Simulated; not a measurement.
The system is MnAu.

```
CELL_PARAMETERS angstrom
3.18872 0.00000 0.00000
0.00000 3.18872 0.00000
0.00000 0.00000 3.30986
ATOMIC_POSITIONS crystal
Au 0.00000 0.00000 0.00000
Mn 0.50000 0.50000 0.50000
```

The cell comes from a database or a generator and needn't be the stable form of this composition.

```yaml
Program: an electronic-structure code
Task: relaxation of cell and atoms
Functional: PBEsol0
Potentials_or_basis: built-in PAW
Cutoff: "420 eV (not typed: the program's choice for these potentials)"
k_mesh: 4 × 4 × 4
Occupations: fermi-dirac, width 0.05 eV
Spin: collinear spin, ferromagnetic start
Starting_moments: "[0.0, 4.0] μB"
```

At the start: volume 16.83 Å³/atom.

Question: Where does the relaxation end?

Answer: It ends after 5 steps and the volume is 16.43 Å³/atom (-2.4 %); space group Pm-3m (No. 221, to 0.05 Å); moment 4.53 μB per cell.

Step by step:
```tsv
step	energy change (eV)	largest force (eV/Å)	volume (Å³)
1	0.0000	0.0000	33.65
2	-0.0088	0.0000	32.16
3	-0.0182	0.0000	32.91
4	-0.0183	0.0000	32.85
5	-0.0172	0.0000	32.85
```

Final structure:
```yaml
crystal:
  lattice:
    - [3.19707, 0.00000, 0.00000]
    - [0.00000, 3.19707, 0.00000]
    - [0.00000, 0.00000, 3.21395]
  atoms:
    - { symbol: Au, position: [0.00000, 0.00000, 0.00000] }
    - { symbol: Mn, position: [0.50000, 0.50000, 0.50000] }
```

Caveat: the k mesh is coarse (spacing up to 0.49 Å⁻¹), so the values aren't converged, least of all with exact exchange; the magnetic or orbital state may not be the lowest; the plane-wave basis is chosen anew once the cell has moved, so the energies of steps on either side of that aren't comparable; the PAW data sets come from PBE, with cores solved anew for the run's functional, which leaves a small shift of forces and pressure.

The PBEsol0 cell relaxation behind this (2 atoms in its input) needed 51 s of wall time on one NVIDIA H100 GPU, with 2 threads of AMD EPYC 7R13 (Zen 3). The host was shared, and the program was a development build.
